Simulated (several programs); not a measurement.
**IrCl3 (C2/m) from semi-empirical methods to plane-wave DFT**

IrCl3 (C2/m) from a database of computed structures, relaxed with r2SCAN+rVV10 in the unnamed code, was computed with several methods. The symmetry is C2/m (No. 12, monoclinic); conventional cell a = 6.029 Å, b = 10.449 Å, c = 5.939 Å, β = 108.7°, 22.14 Å³ an atom. Around Ir lie 6 Cl at 2.35 Å; around Cl lie 2 Ir at 2.35 Å. Spin-unpolarised throughout; all numbers are computed.

```xyz
8
Lattice="3.0144 -5.2244 0.0014 3.0144 5.2244 0.0014 -1.9096 0.0000 5.6232" Properties=species:S:1:pos:R:3 pbc="T T T"
Ir    3.0144    3.4838    0.0014
Ir    3.0144   -3.4838    0.0014
Cl    4.0665   -1.8272    1.2962
Cl    0.0528   -1.8272    4.3297
Cl    3.2203    0.0000    4.3217
Cl    0.8989    0.0000    1.3042
Cl    4.0665    1.8272    1.2962
Cl    0.0528    1.8272    4.3297
```

Gaps and times are for a single point on this cell; volume and bulk modulus come from each method's own relaxation or energy curve at fixed shape, which is too stiff where a cell has free coordinates or axes. Times are rough, from shared hosts (Arm Neoverse V1; Intel Xeon Platinum 8259CL CPU @ 2.50GHz). A double dagger marks a value from a curve with shape and coordinates held. PM7 (MOPAC), GFN1-xTB (tblite), GFN2-xTB (tblite) treat a cluster of cells at its zone centre, which samples few k points: where these miss a band edge, the gap comes out too large for that reason alone. Gaps from k meshes are read at a limited set of points (mesh, symmetry points, PBE's band edges), so each method's own least gap may be somewhat smaller. xTB and the PM methods were fitted mostly to molecules, and can miss a solid's gap by electronvolts. Minimal bases can be far off for gaps. Times of the plane-wave ladder aren't listed, since it ran on unlike processors and cards. Curves at held shape can't give the bulk modulus of a layered or molecular crystal, so none is listed. GLLB-SC's gap includes the derivative discontinuity. d marks a direct gap, i an indirect one (no mark: not told apart), a dash a value that wasn't computed or didn't pass its checks.

```csv
method,kind,gap (eV),own volume (Å³/atom),bulk modulus (GPa),atoms computed,processor time
PBE-D3(BJ),semilocal,–,22.45,–,8,–
r2SCAN+rVV10,semilocal,–,22.14,–,8,–
PBE-D4,semilocal,–,22.37,–,8,–
light PBE (260 eV and a coarse mesh),light plane-wave,1.80 i,–,–,8,2.7 s
GFN1-xTB (tblite),tight binding,1.91,22.95‡,–,cluster,–
GFN2-xTB (tblite),tight binding,1.60,23.15‡,–,cluster,–
PBE/SZV (CP2K),small basis,1.91 i,–,–,8,–
PBE,semilocal,1.79 i,–,–,8,–
LDA,semilocal,1.63 i,–,–,8,–
PBE/DZVP (CP2K),small basis,1.80 i,22.81‡,–,8,–
PM7 (MOPAC),semi-empirical,5.42,21.92‡,–,cluster,–
r2SCAN,semilocal,2.18 i,–,–,8,–
GLLB-SC (GPAW),model potential,3.07,–,–,8,–
PBE+SOC,semilocal,1.71 i,–,–,8,–
HSE06,hybrid,3.34 i,–,–,8,–
DDH-PBE0,hybrid,3.61 i,–,–,8,–
PBE0,hybrid,4.10 i,–,–,8,–
Hartree-Fock,exact exchange,11.91 d,–,–,8,–
```

Against HSE06 (3.34 eV) and with closed or daggered gaps left aside, the nearest gap at the points sampled is that of DDH-PBE0 (+0.27 eV) and the farthest that of Hartree-Fock (+8.57 eV). HSE06 is only a yardstick of convenience, and nearness to it can be luck.

Runs without a result: PM6 (MOPAC) (single point).

Only the rows marked +SOC include spin-orbit coupling.
